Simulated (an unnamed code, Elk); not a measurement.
## Density of states of MgSc

```
Mg Sc
1.0
     3.59645    0.00000    0.00000
     0.00000    3.59645    0.00000
     0.00000    0.00000    3.59645
Mg Sc
1 1
Direct
  0.00000 0.00000 0.00000
  0.50000 0.50000 0.50000
```

The cell is the one relaxed in the Materials Project (mp-1174), not relaxed further here; entries there can be hypothetical.

Spin polarisation is left out, and whether a magnetic state lies lower isn't shown here.

Level of theory: Elk 11.2.3 with local patches, DFT, PBE, all-electron APW+lo, Dirac cores, scalar-relativistic bands.

Settings: a Γ-centred 8×8×8 k mesh, Fermi–Dirac smearing of 0.0272 eV, R·Kmax = 8 on the mean sphere radius, lmax = 10, no spin polarisation; Elk's stock basis has no local orbital for empty d or f shells, so empty levels can lie too high; the unnamed code's LAPW agrees with Elk's plain run of this crystal in finding no gap (where the two part, Elk's levels and gaps are left out).

States per eV and cell, averaged over 0.4 eV, from -5.9 to 6.6 eV, with energies (bin centres) from the Fermi level; empty bins are left out. The partial columns, the largest 4 alone, are parts inside the muffin-tin spheres by angular momentum, or the part between the spheres (interstitial), summed over atoms of an element.

| E (eV) | total | interstitial | Sc d | Mg p | Mg s |
| --- | --- | --- | --- | --- | --- |
| -5.8 | 0.06 | 0.05 | 0.00 | 0.00 | 0.01 |
| -5.4 | 0.18 | 0.13 | 0.00 | 0.00 | 0.02 |
| -5.0 | 0.27 | 0.20 | 0.00 | 0.00 | 0.04 |
| -4.7 | 0.34 | 0.25 | 0.00 | 0.01 | 0.04 |
| -4.3 | 0.41 | 0.31 | 0.00 | 0.01 | 0.05 |
| -3.9 | 0.50 | 0.36 | 0.01 | 0.01 | 0.06 |
| -3.5 | 0.60 | 0.44 | 0.02 | 0.01 | 0.08 |
| -3.1 | 0.73 | 0.52 | 0.04 | 0.01 | 0.11 |
| -2.7 | 0.83 | 0.58 | 0.07 | 0.02 | 0.11 |
| -2.3 | 0.88 | 0.59 | 0.11 | 0.03 | 0.10 |
| -2.0 | 0.79 | 0.53 | 0.11 | 0.04 | 0.06 |
| -1.6 | 0.83 | 0.56 | 0.13 | 0.05 | 0.03 |
| -1.2 | 1.31 | 0.85 | 0.25 | 0.08 | 0.03 |
| -0.8 | 1.79 | 1.09 | 0.46 | 0.12 | 0.03 |
| -0.4 | 1.90 | 1.10 | 0.59 | 0.12 | 0.01 |
| 0.0 | 2.48 | 1.33 | 0.94 | 0.12 | 0.00 |
| 0.4 | 1.81 | 0.84 | 0.86 | 0.05 | 0.00 |
| 0.7 | 1.84 | 0.75 | 1.00 | 0.03 | 0.00 |
| 1.1 | 2.72 | 0.97 | 1.61 | 0.05 | 0.01 |
| 1.5 | 4.61 | 1.43 | 2.97 | 0.07 | 0.01 |
| 1.9 | 4.21 | 1.22 | 2.84 | 0.04 | 0.00 |
| 2.3 | 1.73 | 0.45 | 1.22 | 0.01 | 0.00 |
| 2.7 | 0.30 | 0.10 | 0.17 | 0.00 | 0.00 |
| 3.1 | 1.14 | 0.19 | 0.91 | 0.02 | 0.00 |
| 3.4 | 2.48 | 0.49 | 1.84 | 0.05 | 0.02 |
| 3.8 | 1.16 | 0.35 | 0.67 | 0.05 | 0.03 |
| 4.2 | 0.74 | 0.29 | 0.32 | 0.03 | 0.04 |
| 4.6 | 1.21 | 0.49 | 0.48 | 0.03 | 0.08 |
| 5.0 | 1.72 | 0.72 | 0.64 | 0.06 | 0.13 |
| 5.4 | 1.68 | 0.74 | 0.57 | 0.08 | 0.14 |
| 5.8 | 1.51 | 0.70 | 0.47 | 0.09 | 0.12 |
| 6.1 | 1.31 | 0.66 | 0.37 | 0.09 | 0.08 |
| 6.5 | 1.35 | 0.72 | 0.36 | 0.10 | 0.05 |

Task: Which of the resolved shells contributes most within 0.3 eV of the Fermi level?

Result: Sc d, with 40 % of all states there; Mg p follows with 4 %.

Wall times with 2 atoms in the input: unnamed code, 5.5 s, on one thread (processor not recorded). The unnamed code was a development build.
